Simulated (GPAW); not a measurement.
The system is MoS2.

```
Mo S
1.0
     3.22746    0.00000    0.00000
    -1.61373    2.79507    0.00000
     0.00000    0.00000    6.31247
Mo S
1 2
Direct
  0.00000 0.00000 0.50000
  0.66667 0.33333 0.74468
  0.33333 0.66667 0.25532
```

Measurements of this composition are mostly on another form, of space group No. 194.

```yaml
Program: GPAW 26.7.0
Task: relaxation of cell and atoms
Functional: M06-L
Dispersion: D3
Potentials_or_basis: GPAW PAW data sets (gpaw-data 1.2.1)
Cutoff: 600 eV
Basis: pw
k_mesh: 7 × 7 × 3
Occupations: fermi-dirac, width 0.05 eV
Spin: no spin polarisation
```

At the start: pressure -2.3 GPa; volume 18.98 Å³/atom.

Question: Where does the relaxation end?

Answer: Over 10 steps the energy falls by 34.2 meV/atom and the volume is 17.43 Å³/atom (-8.2 %); space group P-3m1 (No. 164, to 0.05 Å).

Step by step:
```
step  energy change (eV)  largest force (eV/Å)  pressure (GPa)  volume (Å³)
   1              0.0000                0.4793           -2.35        56.94
   2             -0.0140                0.4094           -2.50        56.72
   3             -0.0924                0.2948           -2.93        53.67
   4             -0.0975                0.1721           -1.98        53.42
   5             -0.1009                0.0374           -0.04        52.77
   6             -0.1009                0.0301           -0.07        52.75
   7             -0.1015                0.0304           -0.22        52.52
   8             -0.1021                0.0456           -0.22        52.37
   9             -0.1025                0.0249           -0.11        52.29
  10             -0.1026                0.0052           -0.02        52.30
```

Final structure:
```yaml
crystal:
  lattice:
    - [3.10769, 0.00000, 0.00000]
    - [-1.55385, 2.69134, 0.00000]
    - [0.00000, 0.00000, 6.25332]
  atoms:
    - { symbol: Mo, position: [0.00000, 0.00000, 0.50000] }
    - { symbol: S, position: [0.66667, 0.33333, 0.76030] }
    - { symbol: S, position: [0.33333, 0.66667, 0.23970] }
```

Caveat: the real-space grid changes only in steps as the cell moves; the PAW data sets were made with another functional, which shifts forces and pressure a little.

A run of the M06-L+D3 cell relaxation behind this (3 atoms in its input) took 26 min of wall time on one thread of Arm Neoverse V1. The host was shared, so the time is rough.
